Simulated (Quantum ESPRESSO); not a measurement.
The system is CaGe2.

```
Ge Ca
1.0
     1.98769    1.14759    5.24761
    -1.98769    1.14759    5.24761
     0.00000   -2.29518    5.24761
Ge Ca
2 1
Cartesian
  0.0000 0.0000 3.1718
  0.0000 0.0000 12.5710
  0.0000 0.0000 0.0000
```

The cell comes from a database or a generator and needn't be the stable form of this composition.

* Program: Quantum ESPRESSO 7.5
* Task: single point
* Functional: PBE
* Potentials or basis: SSSP 1.3 efficiency PBE
* Cutoff: 748 eV
* Density cutoff: 5987 eV
* k mesh: 8 × 8 × 8
* Occupations: fermi-dirac, width 0.05 eV
* Spin: no spin polarisation

On this cell: pressure 1.2 GPa; largest force 0.175 eV/Å; band gap on the k mesh none (metal or under the smearing width).

The same run follows on a disturbed copy (atoms moved at random, drawn with an rms of 0.05 Å):

```
Ge Ca
1.0
     1.98769    1.14759    5.24761
    -1.98769    1.14759    5.24761
     0.00000   -2.29518    5.24761
Ge Ca
2 1
Cartesian
  -0.0281 0.0391 3.1664
  -0.0143 0.0018 12.6096
  0.0001 0.0042 0.0174
```

Problem. What does the disturbed cell give?

Solution. The energy (extrapolated to zero smearing) moves by +7.1 meV/atom; pressure 1.6 GPa; largest force 0.584 eV/Å; band gap on the k mesh none (metal or under the smearing width).

Forces on the atoms (eV/Å):
```
Ge   0.137 -0.293  0.486
Ge  -0.091  0.260 -0.484
Ca  -0.047  0.033 -0.002
```

Stress tensor (GPa, compression positive):
```
 1.98 -0.18  0.15
-0.18  1.06 -0.37
 0.15 -0.37  1.75
```

Run times: of two timed runs behind this (PBE single point; inputs of 3 atoms), the shorter took 2 min of wall time and the longer 7.7 min, on 2 MPI ranks of Arm Neoverse V1. Launch command: `OMP_NUM_THREADS=1 mpirun -n 2 pw.x -nk 2 -in pw.in > pw.out`. The hosts were shared with other jobs, which can slow a run.
